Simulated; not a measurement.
## Ni: a scan of SCF settings

The cell (1 atom) is Ni as an experimental structure (space group Fm-3m). The computed pressure is over 10 GPa in size, so the cell is far from the computed equilibrium volume. Source: COD entry 2102290, which need not be the ambient phase.

```
CELL_PARAMETERS angstrom
0.00000 1.77280 1.77280
1.77280 0.00000 1.77280
1.77280 1.77280 0.00000
ATOMIC_POSITIONS crystal
Ni 0.00000 0.00000 0.00000
```

Numbers behind element symbols give the atom's place in this list.

Computed with DFT, LDA, PAW, plane waves, scalar-relativistic (development build ahead of 0.2.0).

```json
{
  "Plane-wave cutoff": "420 eV",
  "k-point mesh": "13×13×13 (Γ-centred)",
  "Occupations": "Fermi–Dirac smearing, 0.05 eV",
  "Valence electrons": "18",
  "Spin": "collinear, starting moments Ni1 2.00 μB"
}
```

The total moment includes the space between the atomic spheres.

The starting density is a sum of atomic densities. β is the mixing step of the charge; the magnetisation has a step of its own, which the program sets unless it is named.

A small moment in a metal is sensitive to the mesh and the smearing. With one magnetic atom in the cell its copies can only be parallel; orders in a larger cell may lie lower. Only one magnetic start was run, with no search, so the state need not be the lowest.

Launched as:
```sh
dft run input.yaml --threads 2 --pin off --max-ram 5120MiB --backend cpu --events-out ev --progress --plain --runs-dir out
```

Machine: 2 threads of Arm Neoverse V1, with other jobs on the host.

Each row changes the named settings. The search for lower states is off throughout, and rows that name a mixer don't switch to direct minimisation unless they say so. “A, then B” is a new run with the settings A changed by B. Counts include iterations that the program adds to test a close or to solve more bands, and some failed runs stop two short of their limit.

| settings | iteration limit | outcome | wall time (s) | result against the default run |
| --- | --- | --- | --- | --- |
| default SCF settings | default | converged in 9 iterations | 1.9 | reference |
| density-residual threshold 1e-3 eV | default | converged in 6 iterations | 1.2 | a free energy 0.1 meV/atom higher, pressure -20.9 GPa against -20.8 |
| Broyden, β 2.0, history 8 | 50 | input refused | 0.03 | invalid value for `scf.mixing.beta`: must be finite and in (0, 1]; got 2 |
| Broyden, β 2.0, history 8, then β lowered to 0.5 | 50 | converged in 14 iterations | 1.8 | the same free energy |
| k-point mesh 7x7x7 | 50 | converged in 11 iterations | 0.66 | free energy shifted by +8.7 meV/atom, pressure -21.4 GPa against -20.8, moments Ni1 0.49 μB against Ni1 0.65 |
| Fermi–Dirac smearing, width 0.05 eV | 50 | converged in 9 iterations | 1.6 | the same free energy |
| Methfessel–Paxton smearing, width 0.3 eV | 50 | converged in 10 iterations | 1.6 | free energy shifted by +6.1 meV/atom, zero-width estimate shifted by -0.6 meV/atom |
| linear mixing, β 0.5, no preconditioner | 50 | not converged after 50 iterations | 8.9 | cycles |
| linear mixing, β 0.5, no preconditioner, then a switch to direct minimisation allowed after 20 iterations, with a limit of 50 | 50 | converged in 26 iterations | 8.8 | the same free energy |
| linear mixing, β 0.5, no preconditioner, then β lowered to 0.125 | 50 | not converged after 50 iterations | 3.8 | slow |
| linear mixing, β 0.5, no preconditioner, then mixing history raised to 8 | 50 | converged in 14 iterations | 2 | the same free energy |
| linear mixing, β 0.5, no preconditioner, then Kerker preconditioner added | 50 | not converged after 50 iterations | 4.6 | slow |
| Fermi–Dirac width 0.01 eV, no switch to direct minimisation | 50 | converged in 9 iterations | 1.6 | free energy shifted by +7.0 meV/atom, zero-width estimate shifted by +0.2 meV/atom, pressure -20.9 GPa against -20.8 |
| Gaussian smearing, width 0.3 eV | 50 | converged in 9 iterations | 1.5 | free energy shifted by -31.4 meV/atom, zero-width estimate shifted by -0.7 meV/atom, pressure -20.3 GPa against -20.8 |
| direct minimisation | 150 | converged in 14 iterations | 3.3 | the same free energy |
| Broyden, β 3.0, history 8 | 50 | input refused | 0.03 | invalid value for `scf.mixing.beta`: must be finite and in (0, 1]; got 3 |
| Broyden, β 3.0, history 8, then β lowered to 0.75 | 50 | converged in 13 iterations | 1.8 | the same free energy |

With the default settings (MSR1 mixing, preconditioner none) the run converges, spin-polarised, site moments Ni1 0.65 μB, total 0.63 μB per cell, no gap on the k-mesh. At the default threshold and band count the same state takes 9 iterations at best (“default SCF settings”) and 26 at worst (“linear mixing, β 0.5, no preconditioner, then a switch to direct minimisation allowed after 20 iterations, with a limit of 50”). 5 of 17 runs gave no result.
